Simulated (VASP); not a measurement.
## Mg3Mn under changes of volume

One of the cells (20.505 Å³/atom); the others are scaled copies at fixed shape and fractional positions:

```
Mn Mg
1.0
     3.11564    0.00000    0.00000
     0.00000    4.93292    0.00000
     0.00000    0.00000    5.33656
Mn Mg
1 3
Direct
  0.00000 0.00000 0.16772
  0.00000 0.50000 0.84228
  0.50000 0.50000 0.32385
  0.50000 0.00000 0.66615
```

The cell comes from a database or a generator and needn't be the stable form of this composition.

- Program: VASP 6.6.1
- Functional: PBE
- Potentials or basis: VASP PAW PBE potentials, release 64 (Mn_pv, Mg)
- Cutoff: 520 eV
- k mesh: 9 × 6 × 5
- Occupations: fermi-dirac, width 0.05 eV
- Spin: collinear spin, ferromagnetic start
- Starting moments: [4.0, 0.0, 0.0, 0.0] μB

```tsv
volume (Å³/atom)	energy over the lowest point (meV/atom)	pressure (GPa)	moment (μB per cell)	largest force (eV/Å)
18.896	8.49	2.8	3.60	0.049
19.299	?	?	?	?
19.701	0.00	0.7	3.69	0.051
20.505	0.96	-1.0	3.77	0.056
20.907	4.40	-1.8	3.81	0.058
21.309	9.59	-2.4	3.85	0.059
```

Problem. What does the run at 19.299 Å³/atom give?

Solution. Energy over the lowest point 2.93 meV/atom; pressure 1.7 GPa; moment 3.64 μB per cell; largest force 0.049 eV/Å.

Worked out: A Birch-Murnaghan fit of order 3 (a polynomial in V^(-2/3)) to the other rows has its minimum at 20.01 Å³/atom with B0 = V·E''(V) = 43 GPa and B' = 4.1 at fixed shape and positions, which overstates the stiffness. It gives 2.94 meV/atom at 19.299 Å³/atom, against the run's 2.93, and -dE/dV = 1.7 GPa, against 1.7. A straight line through the other rows of the moment, of slope 0.103 μB per Å³/atom, gives 3.64 μB, against the run's 3.64.

Energies are extrapolated to zero smearing.

Timing: 6 timed runs behind this (PBE equation of state; inputs of 4 atoms) took 95 s to 2 min of wall time each (median 1.9 min), on one MPI rank of AMD EPYC 9R45 (Zen 5). Launch command: `mpirun -np 1 vasp_std > vasp.out`. The hosts were shared with other jobs.
